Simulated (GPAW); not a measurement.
# YbAl3 (Pm-3m) in GPAW: equation of state with r2SCAN

Aim: the equation of state of YbAl3 with r2SCAN.

Everything below comes from runs of GPAW 26.7.0. Logs are shortened: lines on timing, memory, paths and dates and some standing lists are left out, and cuts for length are marked. The log counts tension as positive stress, the text compression.

### 1 The structure

It takes space group Pm-3m (No. 221, cubic). The conventional cell has a = 4.292 Å, b = 4.292 Å, c = 4.292 Å, α = 90.00°, β = 90.00°, γ = 90.00°. Yb (site symmetry m-3m) is surrounded by 12 Al at 3.03 Å. Around Al (site symmetry 4/mmm) lie 4 Yb at 3.03 Å and 8 Al at 3.03 Å.

The cell comes from a database or a generator and needn't be the stable form of this composition.

### 2 Equation of state, r2SCAN, collinear spin, ferromagnetic start

run.py

```python
from ase import Atoms
from ase.eos import EquationOfState
from ase.io import Trajectory
from ase.units import GPa
from ase.parallel import parprint
from gpaw import GPAW, PW

atoms = Atoms(['Yb', 'Al', 'Al', 'Al'],
              cell=[[4.2921, 0.0, 0.0],
                    [0.0, 4.2921, 0.0],
                    [0.0, 0.0, 4.2921]],
              scaled_positions=[[0.0, 0.0, 0.0],
                                [0.5, 0.0, 0.5],
                                [0.5, 0.5, 0.0],
                                [0.0, 0.5, 0.5]],
              pbc=True)
atoms.set_initial_magnetic_moments([1.0, 0.0, 0.0, 0.0])

traj = Trajectory('eos.traj', 'w')
volumes, energies = [], []
for x in [0.94, 0.96, 0.98, 1.0, 1.02, 1.04, 1.06]:
    a = atoms.copy()
    a.set_cell(atoms.cell * x**(1 / 3), scale_atoms=True)
    calc = GPAW(mode=PW(800),
                xc='MGGA_X_R2SCAN+MGGA_C_R2SCAN',
                kpts={'size': (5, 5, 5), 'gamma': True},
                occupations={'name': 'fermi-dirac', 'width': 0.05},
                nbands=33,
                convergence={'density': 1e-05, 'energy': 1e-05},
                maxiter=150,
                txt=f'eos-{x:.2f}.txt')
    a.calc = calc
    energies.append(a.get_potential_energy(force_consistent=True))
    volumes.append(a.get_volume())
    p = -a.get_stress()[:3].mean() / GPa
    calc.write(f'eos-{x:.2f}.gpw')
    traj.write(a)
    parprint(f'{x:.2f} {volumes[-1]:10.4f} A^3 {energies[-1]:14.6f} eV {p:9.3f} GPa', flush=True)

v0, e0, B = EquationOfState(volumes, energies, eos='birchmurnaghan').fit()
parprint(f'V0 = {v0:.4f} A^3, E0 = {e0:.6f} eV, B0 = {B / GPa:.2f} GPa')
```

Potentials or basis: GPAW PAW data sets (gpaw-data 1.2.1), pw.

Command:

```console
$ OMP_NUM_THREADS=1 mpirun -n 4 gpaw python run.py
```

What it wrote:

```text
__  _  _
 | _ |_)|_||  |
 |__||  | ||/\| - 26.7.0

Input parameters:
  mode=PW(ecut=800.0),
  convergence={'density': 1e-05, 'energy': 1e-05},
  kpts=MonkhorstPack(size=(5, 5, 5), gamma=True),
  maxiter=150,
  nbands=33,
  occupations=Occupations(name='fermi-dirac', width=0.05),
  xc=XC(name='MGGA_X_R2SCAN+MGGA_C_R2SCAN')

Diagonalizing LCAO Hamiltonian
Converting LCAO to pw mode
    .---------.
   /|         |
  / |         |
 *  |         |
 | Al         |
 |  .-Al------.
 | /    Al   /
 |/         /
 Yb--------*

Atoms  # Å, Bohr magnetons
|   | symbol |        x |        y |        z |    initial magnetic moments |
|---|--------|----------|----------|----------|-----------------------------|
| 0 |     Yb | 0.000000 | 0.000000 | 0.000000 | ( 0.0000,  0.0000,  1.0000) |
| 1 |     Al | 2.117046 | 0.000000 | 2.117046 | ( 0.0000,  0.0000,  0.0000) |
| 2 |     Al | 2.117046 | 2.117046 | 0.000000 | ( 0.0000,  0.0000,  0.0000) |
| 3 |     Al | 0.000000 | 2.117046 | 2.117046 | ( 0.0000,  0.0000,  0.0000) |

Unit cell  # Å
| periodic |        x |        y |        z |  lengths |    angles |
|----------|----------|----------|----------|----------|-----------|
|      yes | 4.234092 | 0.000000 | 0.000000 | 4.234092 | 90.000000 |
|      yes | 0.000000 | 4.234092 | 0.000000 | 4.234092 | 90.000000 |
|      yes | 0.000000 | 0.000000 | 4.234092 | 4.234092 | 90.000000 |

Number of symmetries: 48
Symmetry operations  # r_c * U_cc + t_c -> r_c
|    | kind |            matrix            |
|----|------|------------------------------|
|  0 |  E   |  1, 0, 0,  0, 1, 0,  0, 0, 1 |
|  1 |  σ   |  1, 0, 0,  0, 1, 0,  0, 0,-1 |
|  2 |  σ   |  1, 0, 0,  0, 0, 1,  0, 1, 0 |
|  3 |  C4  |  1, 0, 0,  0, 0, 1,  0,-1, 0 |
|  4 |  C4  |  1, 0, 0,  0, 0,-1,  0, 1, 0 |
|  5 |  σ   |  1, 0, 0,  0, 0,-1,  0,-1, 0 |
|  6 |  σ   |  1, 0, 0,  0,-1, 0,  0, 0, 1 |
|  7 |  C2  |  1, 0, 0,  0,-1, 0,  0, 0,-1 |
|  8 |  σ   |  0, 1, 0,  1, 0, 0,  0, 0, 1 |
|  9 |  C2  |  0, 1, 0,  1, 0, 0,  0, 0,-1 |
| 10 |  C3  |  0, 1, 0,  0, 0, 1,  1, 0, 0 |
| 11 |  S6  |  0, 1, 0,  0, 0, 1, -1, 0, 0 |
| 12 |  S6  |  0, 1, 0,  0, 0,-1,  1, 0, 0 |
| 13 |  C3  |  0, 1, 0,  0, 0,-1, -1, 0, 0 |
| 14 |  C4  |  0, 1, 0, -1, 0, 0,  0, 0, 1 |
| 15 |  S4  |  0, 1, 0, -1, 0, 0,  0, 0,-1 |
| 16 |  C3  |  0, 0, 1,  1, 0, 0,  0, 1, 0 |
| 17 |  S6  |  0, 0, 1,  1, 0, 0,  0,-1, 0 |
| 18 |  σ   |  0, 0, 1,  0, 1, 0,  1, 0, 0 |
| 19 |  C4  |  0, 0, 1,  0, 1, 0, -1, 0, 0 |
| 20 |  C2  |  0, 0, 1,  0,-1, 0,  1, 0, 0 |
| 21 |  S4  |  0, 0, 1,  0,-1, 0, -1, 0, 0 |
| 22 |  S6  |  0, 0, 1, -1, 0, 0,  0, 1, 0 |
| 23 |  C3  |  0, 0, 1, -1, 0, 0,  0,-1, 0 |
| 24 |  S6  |  0, 0,-1,  1, 0, 0,  0, 1, 0 |
| 25 |  C3  |  0, 0,-1,  1, 0, 0,  0,-1, 0 |
| 26 |  C4  |  0, 0,-1,  0, 1, 0,  1, 0, 0 |
| 27 |  σ   |  0, 0,-1,  0, 1, 0, -1, 0, 0 |
| 28 |  S4  |  0, 0,-1,  0,-1, 0,  1, 0, 0 |
| 29 |  C2  |  0, 0,-1,  0,-1, 0, -1, 0, 0 |
| 30 |  C3  |  0, 0,-1, -1, 0, 0,  0, 1, 0 |
| 31 |  S6  |  0, 0,-1, -1, 0, 0,  0,-1, 0 |
| 32 |  C4  |  0,-1, 0,  1, 0, 0,  0, 0, 1 |
| 33 |  S4  |  0,-1, 0,  1, 0, 0,  0, 0,-1 |
| 34 |  S6  |  0,-1, 0,  0, 0, 1,  1, 0, 0 |
| 35 |  C3  |  0,-1, 0,  0, 0, 1, -1, 0, 0 |
| 36 |  C3  |  0,-1, 0,  0, 0,-1,  1, 0, 0 |
| 37 |  S6  |  0,-1, 0,  0, 0,-1, -1, 0, 0 |
| 38 |  σ   |  0,-1, 0, -1, 0, 0,  0, 0, 1 |
| 39 |  C2  |  0,-1, 0, -1, 0, 0,  0, 0,-1 |
| 40 |  σ   | -1, 0, 0,  0, 1, 0,  0, 0, 1 |
| 41 |  C2  | -1, 0, 0,  0, 1, 0,  0, 0,-1 |
| 42 |  C2  | -1, 0, 0,  0, 0, 1,  0, 1, 0 |
| 43 |  S4  | -1, 0, 0,  0, 0, 1,  0,-1, 0 |
| 44 |  S4  | -1, 0, 0,  0, 0,-1,  0, 1, 0 |
| 45 |  C2  | -1, 0, 0,  0, 0,-1,  0,-1, 0 |
| 46 |  C2  | -1, 0, 0,  0,-1, 0,  0, 0, 1 |
| 47 |  i   | -1, 0, 0,  0,-1, 0,  0, 0,-1 |

BZ-sampling:
  Number of BZ points: 125
  Number of IBZ points: 10

  Monkhorst-Pack size: [5, 5, 5]
  Monkhorst-Pack shift: [0, 0, 0]

K-points  # in reciprocal-cell coordinates
|   |                                coordinates |     weight |
|---|--------------------------------------------|------------|
| 0 | (  0.00000000,   0.00000000,   0.00000000) | 0.00800000 |
| 1 | (  0.20000000,   0.00000000,   0.00000000) | 0.04800000 |
| 2 | (  0.20000000,   0.20000000,   0.00000000) | 0.09600000 |
| 3 | (  0.20000000,   0.20000000,   0.20000000) | 0.06400000 |
| 4 | (  0.40000000,   0.00000000,   0.00000000) | 0.04800000 |
| 5 | (  0.40000000,   0.20000000,   0.00000000) | 0.19200000 |
| 6 | (  0.40000000,   0.20000000,   0.20000000) | 0.19200000 |
| 7 | (  0.40000000,   0.40000000,   0.00000000) | 0.09600000 |
| 8 | (  0.40000000,   0.40000000,   0.20000000) | 0.19200000 |
| 9 | (  0.40000000,   0.40000000,   0.40000000) | 0.06400000 |

Plane wave coefficients: 3906
Cutoff: 800.0 eV

Spin-components: 2 (collinear spins)
Bands:           33
Projectors:      23
Spin-degeneracy: 1
Datatype:        complex128

Parallelization:
  kpt:    4
  domain: 1
  band:   1

Density:
  Valence electrons: 33.0
  Components: 2
  Grid points: [28 28 28]
  Charge: 0.0  # |e|

Potential:
  Grid points: [28 28 28]

species:
  Yb:
    name:    Ytterbium
    Z:       70.0
    valence: 24
    core:    46
    charge:  0.0  # [|e|]
    compensation charges:
      type: gauss
      rc: 0.35  # [Å]
      lmax: 2
    cutoffs:
      filter: 1.17  # [Å]
      core: 1.64  # [Å]
    projectors
    | kind |    occ | energy [eV] | rcut [Å] |
    |------|--------|-------------|----------|
    |   5s |  2.000 |     -54.928 |    1.164 |
    |   6s |  2.000 |      -3.920 |    1.164 |
    |   5p |  6.000 |     -27.426 |    1.164 |
    |   6p |  0.000 |      -1.107 |    1.164 |
    |   5d |  0.000 |      -0.667 |    1.164 |
    |   4f | 14.000 |      -3.009 |    1.164 |
    |    d |        |      26.544 |    1.164 |
    |    f |        |      24.202 |    1.164 |

    Using partial waves for Yb as LCAO basis

  Al:
    name:    Aluminium
    Z:       13.0
    valence: 3
    core:    10
    charge:  0.0  # [|e|]
    compensation charges:
      type: gauss
      rc: 0.34  # [Å]
      lmax: 2
    cutoffs:
      filter: 1.91  # [Å]
      core: 2.36  # [Å]
    projectors
    | kind |    occ | energy [eV] | rcut [Å] |
    |------|--------|-------------|----------|
    |   3s |  2.000 |      -7.753 |    1.085 |
    |   3p |  1.000 |      -2.712 |    1.085 |
    |    s |        |      19.459 |    1.085 |
    |    p |        |      24.499 |    1.085 |
    |    d |        |       0.000 |    1.085 |

    Using partial waves for Al as LCAO basis

Reference energy: -402395.542436  # eV

eigensolver:
  PPCG
  Converge bands: occupied
  niter=2

density mixing:
  MSR1-Mixer
  Pratt-step length: 0.05
  Maximum mixing coefficient: 0.75
  Old densities: 10
  SVD Regularization: 0.005
  Good broyden scale: 1.0
  Trust region scale: 1.0
  Backstep threshold: 4.0
  History deletion threshold: 6.0
  Fourier metric: weight=20.0, sigma=0.015

occupation numbers:
  Fermi-Dirac:
    width: 0.0500  # eV

poisson solver:
  ecut: 6400.0  # eV

xc functional:
  name: MGGA_X_R2SCAN+MGGA_C_R2SCAN with 2 nearest neighbor stencil

convergence criteria:
- Maximum integral of absolute [dens]ity change: 1e-05 electrons / valence electron
- Maximum [total energy] change in last 3 cyles: 1e-05 eV / valence electron
- Maximum integral of absolute [eigenst]ate change: 4e-08 eV^2 / valence electron
maximum number of iterations: 150

SCF iterations
|iter     | |      energy | eigst |  dens |  magmom |
|---------|-|-------------|-------|-------|---------|
|iter:   1| |  -44.840203 | +0.00 |       |  +0.8311|
|iter:   2| |  -37.551093 | -1.63 | -0.96 |  +0.7959|
|iter:   3| |  -52.097220 | -0.28 | -1.01 |  +0.4367|
|iter:   4| |  -33.686728 | -0.08 | -0.27 |  +0.6743|
|iter:   5| |  -35.260531 | -0.82 | -1.15 |  +0.3740|
|iter:   6| |  -33.828790 | -1.74 | -0.86 |  +0.3789|
|iter:   7| |  -33.727067 | -2.50 | -1.37 |  +0.4095|
|iter:   8| |  -33.733454 | -3.90 | -1.95 |  +0.3653|
|iter:   9| |  -33.754115 | -3.50 | -2.01 |  +0.2236|
|iter:  10| |  -33.753718 | -3.59 | -1.94 |  +0.0691|
|iter:  11| |  -33.755186 | -4.27 | -2.45 |  -0.0540|
|iter:  12| |  -33.755878 | -5.32 | -2.68 |  -0.0180|
|iter:  13| |  -33.755345 | -5.20 | -2.81 |  +0.0178|
|iter:  14| |  -33.755377 | -6.08 | -3.16 |  +0.0046|
|iter:  15| |  -33.755349c| -6.50 | -3.46 |  +0.0009|
|iter:  16| |  -33.755345c| -7.64c| -4.20 |  -0.0004|
|iter:  17| |  -33.755347c| -7.79c| -4.62 |  -0.0001|
|iter:  18| |  -33.755348c| -7.90c| -5.09c|  +0.0000|

Converged in 18 steps
Energy contributions relative to reference atoms: (reference = -402395.542436)

Energy contributions:
  Kinetic:         -39.631356
  Coulomb:          42.525178
  Zero:              0.112100
  External:          0.000000
  Xc:              -36.753152
  Entropy:          -0.016235
  Spinorbit:         0.000000
  ----------------------------
  Free energy:     -33.763466
  Extrapolated:    -33.755348

dipole moment: (-26.824112, -26.824112, -26.824112)  # |e|*Ang

Total magnetic moment: (0.000000, 0.000000, 0.000001)

Local magnetic moments
|        x |        y |        z |
|----------|----------|----------|
| 0.000000 | 0.000000 | 0.000010 |  # Yb   0
| 0.000000 | 0.000000 | 0.000000 |  # Al   1
| 0.000000 | 0.000000 | 0.000000 |  # Al   2
| 0.000000 | 0.000000 | 0.000000 |  # Al   3

Fermi level: 7.329
Eigenvalues  # (at kpt = [0.000, 0.000, 0.000])
| band index |      eig [eV] | occ [0-1] |      eig [eV] | occ [0-1] |
|------------|---------------|-----------|---------------|-----------|
|          0 |       -45.194 |     1.000 |       -45.194 |     1.000 |
|        ... |               |           |               |           |
|          9 |         5.814 |     1.000 |         5.814 |     1.000 |
|         10 |         6.816 |     1.000 |         6.816 |     1.000 |
|         11 |         6.816 |     1.000 |         6.816 |     1.000 |
|         12 |         6.816 |     1.000 |         6.816 |     1.000 |
|         13 |         6.872 |     1.000 |         6.872 |     1.000 |
|         14 |         7.082 |     0.993 |         7.082 |     0.993 |
[... 8 lines left out ...]
|         23 |        12.703 |     0.000 |        12.703 |     0.000 |
|         24 |        14.288 |     0.000 |        14.288 |     0.000 |
|        ... |               |           |               |           |
|         32 |        22.924 |     0.000 |        22.996 |     0.000 |

No gap
No difference between direct/indirect transitions

Stress tensor  # eV/Ang^3
|         x |         y |        z |
|-----------|-----------|----------|
|  0.007276 | -0.000000 | 0.000000 |
| -0.000000 |  0.007276 | 0.000000 |
|  0.000000 |  0.000000 | 0.007276 |

# Writing to eos-0.96.gpw (mode='')
```

Wall time 7.5 min (4 MPI ranks of Arm Neoverse V2, shared host); peak memory 4.2 GiB.

What came out:

| Item | Value |
| --- | --- |
| Equilibrium volume | 18.68 Å³/atom (rough: see the caveat) |
| Bulk modulus | 75 GPa (rough) |

Energy against volume, from the lowest point:
| volume (Å³/atom) | energy (meV/atom) |
| --- | --- |
| 18.581 | 0.00 |
| 18.977 | 0.91 |
| 19.372 | 5.43 |
| 19.767 | 13.16 |
| 20.163 | 23.70 |
| 20.558 | 36.83 |
| 20.953 | 52.22 |

Caveat: one-centre terms of the f shell are cut off; the PAW data sets were made with another functional, which shifts forces and pressure a little; spin-orbit coupling is left out, which moves the levels of the heavy elements; without U or exact exchange the f levels are misplaced, which can shift volumes. The state reached can hang on the start; a lower one may exist.
